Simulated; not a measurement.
**Fe: equation of state with r2SCAN**

**What was measured.**

“Pressure Induced Densification and Compression in a Reprocessed Borosilicate Glass”, 2018, pmc:5793612 quotes, for a bulk crystal of Fe: bulk modulus 166.4 GPa.

The system is Fe.

```
Fe
1.0
    -1.44300    1.44300    1.44300
     1.44300   -1.44300    1.44300
     1.44300    1.44300   -1.44300
Fe
1
Direct
  0.00000 0.00000 0.00000
```

- Program: an electronic-structure code
- Task: equation of state
- Functional: r2SCAN
- Potentials or basis: all-electron LAPW, scalar-relativistic
- Basis error allowed: 0.001 eV/atom
- k mesh: 13 × 13 × 13
- Occupations: fermi-dirac, width 0.05 eV
- Spin: collinear spin, ferromagnetic start
- Starting moments: [3.0] μB

The equilibrium volume is 11.77 Å³/atom, the bulk modulus is 201 GPa and the pressure derivative of the bulk modulus is 5.2.

Energy against volume, from the lowest point:
```tsv
volume (Å³/atom)	energy (meV/atom)
11.298	13.17
11.538	3.11
11.778	0.00
12.019	3.13
12.259	11.58
12.499	24.77
12.740	42.28
```

All runs of the series together: 100 s on 2 threads of Arm Neoverse V1, on a shared host.

A measured bulk modulus of Fe is 166.4 GPa (quoted in “Pressure Induced Densification and Compression in a Reprocessed Borosilicate Glass”, 2018, pmc:5793612); the calculated 201 GPa misses it by +20.7 %. The fit is for a static lattice scaled at fixed shape and fixed fractional positions.
